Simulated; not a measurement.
Set up this calculation, as the native input.

```
Task                                : band structure
Functional                          : r2SCAN
Potentials or basis                 : built-in PAW
Cutoff                              : 500 eV (not typed: the program's choice for these potentials)
k mesh                              : 8 × 8 × 8
Occupations                         : fermi-dirac, width 0.05 eV
Spin                                : collinear spin, ferromagnetic start
Starting moments                    : [0.0, 0.0, 1.0] μB
Path                                : [["G", "L", "B1"], ["B", "Z", "G", "X"], ["Q", "F", "P1", "Z"], ["L", "P"]]
Points for each segment of the path : 14
```

NiI2:

```
I Ni
1.0
     1.94600    1.12352    6.54467
    -1.94600    1.12352    6.54467
     0.00000   -2.24705    6.54467
I Ni
2 1
Direct
  0.75000 0.75000 0.75000
  0.25000 0.25000 0.25000
  0.00000 0.00000 0.00000
```

The input as run:

input.yaml

```yaml
crystal:
  lattice:
    - [1.946, 1.1235236238, 6.5446666667]
    - [-1.946, 1.1235236238, 6.5446666667]
    - [0.0, -2.2470472477, 6.5446666667]
  atoms:
    - { symbol: I, position: [0.75, 0.75, 0.75] }
    - { symbol: I, position: [0.25, 0.25, 0.25] }
    - { symbol: Ni, position: [0.0, 0.0, 0.0], spin: 1.0 }
hamiltonian:
  xc: r2scan
  pseudopotentials: { kind: paw }
magnetization:
  spin_polarized: true
kpoints:
  mp_grid: { grid: [8, 8, 8] }
  band_path:
    path:
      - [[0.0, 0.0, 0.0], [0.5, 0.0, 0.0], [0.5, 0.1863137503, -0.1863137503]]
      - [[0.8136862497, 0.5, 0.1863137503], [0.5, 0.5, 0.5], [0.0, 0.0, 0.0], [0.3431568752, 0.0, -0.3431568752]]
      - [[0.6568431248, 0.3431568752, 0.0], [0.5, 0.5, 0.0], [0.6568431248, 0.6568431248, 0.1863137503], [0.5, 0.5, 0.5]]
      - [[0.5, 0.0, 0.0], [0.8136862497, 0.3431568752, 0.3431568752]]
    npoints: 14
scf:
  occupations: { method: fermi_dirac, width: 0.05 }
  n_extra_bands: 7
output:
  forces: true
  stress: true
  eigenvalues: true
  fatbands: true
  write_density: true
  write_potential: true
  elf: true
  volumetric_format: npy
```

Potentials or basis: built-in PAW.

The run is started by

```console
$ dft run input.yaml --threads 2 --pin off --max-ram 5632MiB --backend cpu --events-out ev --progress --plain --runs-dir out
```

It gave:

```json
{
 "Pressure": "0.1 GPa",
 "Largest force": "0.767 eV/Å",
 "Band gap on the k mesh": "0.75 eV, indirect (least direct gap 1.18 eV)",
 "Band gap along the path": "0.75 eV, indirect (least direct gap 1.04 eV)",
 "Net moment": "2.00 μB per cell",
 "Absolute moment": "2.12 μB per cell",
 "Site moments": "I +0.19; Ni +1.44 μB"
}
```

Caveat: the magnetic or orbital state may not be the lowest; spin-orbit coupling is left out, which moves the levels of the heavy elements; the PAW data sets come from PBE, with cores solved anew for the run's functional, which leaves a small shift of forces and pressure.

It took 2.5 min on 2 threads of Intel(R) Xeon(R) Processor @ 2.50GHz (Skylake/Cascade Lake) (shared host), peak memory 0.87 GiB.
